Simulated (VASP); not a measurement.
Wanted: the native input for a VASP 6.6.1 run.

```yaml
Task: single point
Functional: PBEsol
Potentials_or_basis: VASP PAW PBE potentials, release 64 (Ti_sv, B)
Cutoff: 520 eV
k_mesh: 22 × 22 × 22
Occupations: gaussian, width 0.15 eV
Spin: no spin polarisation
Dipole_correction: no
Further_INCAR_settings: ALGO = Fast; EDIFF = 1e-07; NBANDS = 14
```

The structure of TiB lies in POSCAR:

```
TiB
1.0
    0.0000000000      1.9771166967      2.3725400360
    1.9771166967      0.0000000000      2.3725400360
    1.9771166967      1.9771166967      0.0000000000
Ti B
1 1
Direct
    0.7500000000      0.7500000000      0.7500000000
    0.0000000000      0.0000000000      0.0000000000
```

The input as run:

INCAR

```
SYSTEM = TiB
  PREC = Accurate
  ENCUT = 520
  EDIFF = 1E-7
  ISMEAR = 0
  SIGMA = 0.15
  LREAL = .FALSE.
  LASPH = .TRUE.
  NELM = 100
  ALGO = Fast
  ISIF = 2
  LWAVE = .FALSE.
  LCHARG = .FALSE.
  GGA = PS
  NBANDS = 14
```

KPOINTS

```
regular mesh
0
G
  22 22 22
  0 0 0
```

Potentials or basis: VASP PAW PBE potentials, release 64 (Ti_sv, B).

Launch:

```console
$ cat potpaw_PBE.64/Ti_sv/POTCAR potpaw_PBE.64/B/POTCAR > POTCAR
$ mpirun -np 1 vasp_std > vasp.out
```

Results of the run:

* Pressure: 108.0 GPa
* Band gap on the k mesh: none (metal or under the smearing width)

Caveat: the pressure on the cell as given is tens of GPa; the PAW data sets were made with another functional, which shifts forces and pressure a little.

It took 2 min on 1 thread of Intel(R) Xeon(R) 6975P-C (Granite Rapids), with other jobs on the host, peak memory 0.33 GiB.
